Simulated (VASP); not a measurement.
# Ni, partial densities around the Fermi level: which settings are enough?

Ni, Fm-3m (no. 225), 1 atom in the cell. LDA, partial densities in energy windows; PAW potentials Ni (LDA set). VASP 6.6.1.

Wanted: states in the windows, as if all were filled within 5 %; shares of the elements in the window within 0.02.

POSCAR:
```
Ni
1.0
    0.0000000000      1.7375729330      1.7375729330
    1.7375729330      0.0000000000      1.7375729330
    1.7375729330      1.7375729330      0.0000000000
Ni
1
Direct
    0.0000000000      0.0000000000      0.0000000000
```

The series start from k mesh: 16 × 16 × 16; Cutoff ENCUT (eV): 500; Smearing SIGMA (eV): 0.05. Each series keeps the choices made before it, and each single choice may use up half of a tolerance. Times cover all steps of a run.

## k mesh

| k mesh | States in the windows, as if all were filled, largest deviation against the largest value | Shares of the elements in the window, largest deviation | Time (s) |
|---|---|---|---|
| 7 × 7 × 7 | 3.6 % | 0.000 | 4.9 |
| 11 × 11 × 11 | 1.1 % | 0.000 | 7.4 |
| 16 × 16 × 16 | 0.4 % | 0.000 | 14 |
| 23 × 23 × 23 (reference) | 0 % | 0.000 | 30 |

## Cutoff ENCUT (eV)

| Cutoff ENCUT (eV) | States in the windows, as if all were filled, largest deviation against the largest value | Shares of the elements in the window, largest deviation | Time (s) |
|---|---|---|---|
| 300 | 0.00021 % | 0.000 | 4.4 |
| 400 | 0.00021 % | 0.000 | 5.0 |
| 500 | 0 % | 0.000 | 7.4 |
| 700 (reference) | 0 % | 0.000 | 9.9 |

## Smearing SIGMA (eV)

| Smearing SIGMA (eV) | States in the windows, as if all were filled, largest deviation against the largest value | Shares of the elements in the window, largest deviation | Time (s) |
|---|---|---|---|
| 0.2 | 2 % | 0.000 | 4.2 |
| 0.05 | 0.87 % | 0.000 | 4.4 |
| 0.02 (reference) | 0 % | 0.000 | 4.2 |

These runs use the 11 × 11 × 11 mesh, and narrower widths need denser meshes.

## Question

The rows run from the loosest to the tightest. For each series: choose the loosest value from which every tighter one stays within half of the tolerance.

## Answer

- k mesh: 11 × 11 × 11
- Cutoff ENCUT (eV): 300
- Smearing SIGMA (eV): 0.2

## All choices together

| Input | States in the windows, as if all were filled, largest deviation against the largest value | Shares of the elements in the window, largest deviation | Time (s) |
|---|---|---|---|
| program defaults, k points 0.5 per Å apart (naive) | 2.8 % | 0.000 | 2.9 |
| chosen settings | 1.2 % | 0.000 | 4.2 |
| reference settings throughout | 0 % | 0.000 | 40 |

The tolerance is met.

Values of the reference run: States in the windows, as if all were filled: 0.8761, 2.282, 0.8444, 4.605 electrons a cell; Shares of the elements in the window: 1, 1, 1, 1.

## The input

INCAR.step1:
```
ALGO     = Normal         # electronic algorithm
EDIFF    = 1E-6           # SCF threshold, eV
ENCUT    = 300            # plane-wave cutoff, eV
GGA      = CA             # functional
ISMEAR   = 0              # smearing method
ISPIN    = 2              # spin polarisation
KPAR     = 2            
LASPH    = T              # aspherical terms in the spheres
LCHARG   = F              # write CHGCAR
LMAXMIX  = 4              # l up to which the mixer works
LREAL    = F              # projectors in reciprocal space
LWAVE    = T              # write WAVECAR
MAGMOM   = 1              # initial moments
NBANDS   = 19             # bands
NELM     = 120            # most SCF steps
PREC     = Accurate       # precision mode
SIGMA    = 0.2            # smearing width, eV
```

INCAR.step2, as INCAR.step1 but for:
```
- KPAR = 2
- LWAVE = T
+ EINT = -0.25 0.25
+ ISTART = 1
+ LPARD = T
+ LWAVE = F
+ NBMOD = -3
```

INCAR.step3, as INCAR.step2 but for:
```
- EINT = -0.25 0.25
+ EINT = -1 0
```

INCAR.step4 to INCAR.step5 change the same tag again: EINT = 0 1, -3 -1.

KPOINTS:
```
Automatic mesh
0
Gamma
  11 11 11
  0 0 0
```

Commands (each step's output is kept before the next begins):
```
cat potpaw_LDA.64/Ni/POTCAR > POTCAR
cp INCAR.step1 INCAR
mpirun -np 2 vasp_std > vasp.out
cp INCAR.step2 INCAR
mpirun -np 1 vasp_std > vasp.out
cp INCAR.step3 INCAR
mpirun -np 1 vasp_std > vasp.out
cp INCAR.step4 INCAR
mpirun -np 1 vasp_std > vasp.out
cp INCAR.step5 INCAR
mpirun -np 1 vasp_std > vasp.out
```

The naive input happens to agree within the tolerance here, in 2.9 s.

The chosen input took VASP 6.6.1 4.2 s on 2 cores (Intel Xeon 6975P-C (Granite Rapids)), a shared host.

## An input that fails: no bands or window named, so no partial file is written

It stopped.

Changes against the starting input:
```
(step 2)
- NBMOD = -3
- EINT = -0.25 0.25
```
